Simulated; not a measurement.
Here are 3 structures of Al2O3, each relaxed with r2SCAN. Calculated for a static, non-magnetic cell.

- corundum: it is trigonal, R-3c (No. 167); conventional cell a = 4.759 Å, c = 12.995 Å, 8.49 Å³ an atom. Around Al lie 6 O at 1.86–1.97 Å; around O lie 4 Al at 1.86–1.97 Å.
- database C2/c (10 atoms): space group C2/c (No. 15), monoclinic; a = 8.739 Å, b = 5.705 Å, c = 5.090 Å, β = 114.4° in the conventional setting, 11.55 Å³ an atom. Al has 5 O at 1.76–1.99 Å; O has 3 Al at 1.76–1.88 Å; O has 4 Al at 1.86–1.99 Å.
- database R-3 (10 atoms): space group R-3 (No. 148), trigonal; conventional cell a = 4.802 Å, c = 13.405 Å, 8.92 Å³ an atom. Al is surrounded by 6 O at 1.91 Å; Al is surrounded by 6 O at 1.92 Å; Al is surrounded by 6 O at 1.83–2.00 Å; O is surrounded by 4 Al at 1.83–2.00 Å.

Question: Order them by r2SCAN energy an atom, lowest first.
A. corundum
B. database C2/c (10 atoms)
C. database R-3 (10 atoms)

Answer: A (0 meV/atom), C (79 meV/atom), B (140 meV/atom).

Question: Does the order change among the functionals that relaxed these cells?

Answer: Not for the lowest cell. PBEsol, PBE agree on the lowest cell. PBEsol: corundum 0, database C2/c (10 atoms) 151, database R-3 (10 atoms) 72 meV an atom. PBE: corundum 0, database C2/c (10 atoms) 93, database R-3 (10 atoms) 64 meV an atom.

Question: What gaps does HSE06 give on these cells?

Answer: corundum: 8.11 d (Γ); database C2/c (10 atoms): 6.54 i ((-0.104, -0.104, 0.073) → Γ); database R-3 (10 atoms): 7.88 i ((0.109, 0.208, 1/6) → Γ) (eV; d direct, i indirect).

Question: What gaps does r2SCAN give on these cells?

Answer: corundum: 7.14 d (Γ); database C2/c (10 atoms): 5.43 i ((-0.104, -0.104, 0.073) → Γ); database R-3 (10 atoms): 6.89 i ((0.109, 0.208, 1/6) → Γ) (eV; d direct, i indirect).

Where an edge lies off the special points, it is a point of the mesh or the k point where a search put PBE's edge or least direct gap, reused for the other functionals, whose own edges may lie a little apart.

Coordinates of k points refer to the reciprocal vectors of the primitive cell of the runs.

The meshes of the hybrids are coarse, so their gaps aren't converged to the digits shown.

Run times: 25 timed runs behind this (inputs of 10 atoms) took 3.1 to 71 s of wall time each (median 19 s), on 2 to 4 threads of various AMD EPYC and Arm Neoverse processors. Of these: PBE band structure (4 runs), 3.1 to 5.3 s each on 2 to 4 threads; r2SCAN single point (3 runs), 4.8 to 8.8 s each on 4 threads; PBEsol relaxation (3 runs), 10 to 24 s each on 4 threads; PBE relaxation (4 runs), 5.6 to 19 s each on 2 to 4 threads; r2SCAN relaxation (4 runs), 20 to 41 s each on 2 to 4 threads; HSE06 single point (3 runs), 52 to 71 s each on 4 threads. This isn't a like-for-like benchmark. The hosts were shared with other jobs. The program was a development build.
